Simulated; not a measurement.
Structures of TiBr2: which is lowest?

Plane-wave DFT with scalar-relativistic PAW potentials, cutoff 420 eV, Γ-centred meshes chosen by cell and gap, Gaussian smearing with energies taken to zero width. Every cell was relaxed (cell and atoms) in a run of its own, within the symmetry of its start. Functional: PBE.

Relaxed structures (starts from databases or built by putting these elements on another compound's sites):
A. P-3m1, 3 atoms in the computed cell, a = 3.737 Å, c = 7.442 Å; sites (symmetry × multiplicity) Ti -3m. × 1, Br 3m. × 2; start: database
B. R-3m, 3 atoms in the computed cell, a = 3.738 Å, c = 21.993 Å; sites (symmetry × multiplicity) Ti -3m × 3, Br 3m × 6; start: built

Q: Rank them by energy. Could pressure change the order?

A:
```csv
structure,group,E − E(lowest) (meV/atom),V (Å³/atom),gap on mesh (eV)
A,P-3m1,0.0,30.00,0.00
B,R-3m,0.0,29.57,0.00
```

A and B are level within the 5 meV/atom that separate runs leave open. The two lowest differ in volume by under 3 %, too little for a first-order estimate of what pressure does to that pair (other pairs aren't weighed here). Other structures may lie lower than all of these, and vibrations aren't counted.

Each cell of TiBr2 holds layers, and where no dispersion correction was added their binding is poorly described. Magnetic cells started from one order each; another order can shift an energy by tens of meV per atom.

Of two timed runs behind this (PBE cell relaxation; inputs of 3 atoms), the shorter took 52 s of wall time and the longer 69 s, on one thread of Arm Neoverse V1 or Intel Xeon Platinum 8488C (Sapphire Rapids). Launch command: `dft run input.yaml --threads 1 --pin off --max-ram 2560MiB --backend cpu --events-out ev --progress --plain --runs-dir out`. The hosts were shared, and the program was a development build.
